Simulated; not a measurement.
# ¹⁸¹Ta nuclear quadrupole resonance in Ca2Ta2O7

Cell: a computed structure from the Materials Project (it need not be an observed phase), atoms as given.

```cif
data_Ca2Ta2O7
_symmetry_space_group_name_H-M 'Fd-3m:1'
_symmetry_Int_Tables_number 227
_cell_length_a 10.4488
_cell_length_b 10.4488
_cell_length_c 10.4488
_cell_angle_alpha 90.000
_cell_angle_beta 90.000
_cell_angle_gamma 90.000
loop_
_atom_site_label
_atom_site_type_symbol
_atom_site_symmetry_multiplicity
_atom_site_Wyckoff_symbol
_atom_site_fract_x
_atom_site_fract_y
_atom_site_fract_z
Ca Ca 16 d 0.3750 0.3750 0.6250
Ta Ta 16 c 0.3750 0.3750 0.1250
O9 O 48 f 0.5000 0.3076 0.0000
O17 O 8 b 0.0000 0.0000 0.5000
```

One atom of each set is listed; the run and its k-mesh use a cell of 22 atoms with edges of 7.39, 7.39, 7.39 Å.

Level of theory: DFT, PBE, plane waves and PAW, scalar-relativistic, 420 eV cutoff, Γ-centred 4×4×4 k-points, Fermi–Dirac smearing 0.02 eV.

¹⁸¹Ta: I = 7/2, Q = 3170 mb (year-2017 value). Static lattice, zero field.

(1) At which frequencies do the ¹⁸¹Ta NQR lines lie?

## Answers

(1) For I = 7/2 and η = 0 the lines are |C_Q|/14 times 1, 2 and 3; η shifts the lowest up most.

| site | atoms | V_zz (10²¹ V/m²) | C_Q (MHz) | η | line frequencies (MHz) |
| --- | --- | --- | --- | --- | --- |
| Ta | 4 | 6.42 | 492 | 0.00 | 35.1, 70.3, 105.4 |

An axis of threefold or higher order runs through Ta, so V_zz lies along it and η is zero.

Without spin–orbit coupling the gradients at and beside Ta can be off by some per cent, at some sites by more. With these PAW files V_zz is typically within 2 to 3 % of all-electron values, but misses above 10 % occur on Ta.

The run took 15 s of wall time (15 s of CPU time) and 0.84 GiB at its peak, on 1 thread of Intel Xeon 6975P-C (Granite Rapids) (x86_64; 16 cores open to the job, memory cap 2.5 GiB, no GPU), a shared host with a load of 0.4 a core.
